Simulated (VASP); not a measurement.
A run of VASP 6.6.1 is set up as follows.

Contents of run.py:

```python
from ase import Atoms
from ase.calculators.vasp import Vasp
from ase.dft.bandgap import bandgap

atoms = Atoms(
    ['I', 'Ag'],
    cell=[[0.0, 3.0845, 3.0845], [3.0845, 0.0, 3.0845], [3.0845, 3.0845, 0.0]],
    scaled_positions=[[0.5, 0.5, 0.5], [0.0, 0.0, 0.0]],
    pbc=True,
)
calc = Vasp(
    directory='calc',
    xc='pbe',
    pp='PBE',
    setups='minimal',
    prec='Accurate',
    encut=500,
    ediff=1e-06,
    ismear=0,
    sigma=0.02,
    lreal=False,
    lasph=True,
    nelm=100,
    algo='Fast',
    isif=2,
    lwave=False,
    lcharg=False,
    kpts=[8, 8, 8],
    gamma=True,
)
atoms.calc = calc

print('energy (eV):', atoms.get_potential_energy())
print('free energy (eV):', atoms.get_potential_energy(force_consistent=True))
print('forces (eV/A):')
print(atoms.get_forces())
print('stress (eV/A^3, Voigt):', atoms.get_stress())
print('Fermi level (eV):', calc.get_fermi_level())
gap, top, bottom = bandgap(calc)
print('band gap (eV):', gap, 'from (spin, k, band)', top, 'to', bottom)
```

Potentials or basis: VASP PAW PBE potentials, release 64 (I, Ag).

Launch:

```console
$ python run.py
```

Q: What does it give for the band gap on the k mesh?

A: 0.74 eV, indirect (least direct gap 2.26 eV).

Q: Estimate the pressure.

A: -0.2 GPa.

Caveat: spin-orbit coupling is left out, which moves the levels of the heavy elements. A k mesh can miss the band edges.

Run time: the PBE single point behind this (2 atoms in its input) needed 13 s of wall time on one MPI rank of AMD EPYC 9R45 (Zen 5). The host was shared with other jobs, which can slow a run.
